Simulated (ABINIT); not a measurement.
CsH:

```xyz
2
Lattice="0.0000 3.1880 3.1880 3.1880 0.0000 3.1880 3.1880 3.1880 0.0000" Properties=species:S:1:pos:R:3 pbc="T T T"
Cs    0.0000    0.0000    0.0000
H     3.1880    3.1880    3.1880
```

Base run:

* Program: ABINIT 10.8.3 (patched build)
* Functional: PBEsol
* Potentials or basis: PseudoDojo NC SR PBEsol v0.4.1 standard
* Cutoff: 980 eV
* k mesh: 5 × 5 × 5
* Occupations: fermi-dirac, width 0.05 eV
* Spin: no spin polarisation

Its results: band gap on the k mesh 2.64 eV, direct; pressure -0.5 GPa.

Task: The run is repeated on the same cell with these changes: functional from PBEsol to LDA; potentials or basis from PseudoDojo NC SR PBEsol v0.4.1 standard to PseudoDojo NC SR LDA v0.4.1 standard; cutoff from 980 eV to 762 eV. What comes out?

Result: Band gap on the k mesh 2.48 eV, direct; pressure -1.3 GPa.

Caveats: spin-orbit coupling is left out, which moves the levels of the heavy elements; an odd mesh through Γ misses points on the zone boundary, where band edges often lie.

Not every run made on this cell is shown here.

Wall-clock times with 2 atoms in the input: LDA single point, 10 s; PBEsol single point, 13 s. They ran on one thread of Arm Neoverse V2. Launch command: `abinit run.abi > log 2>&1`. The times give a sense of scale, and aren't a controlled comparison. The hosts were shared with other jobs, which can slow a run.
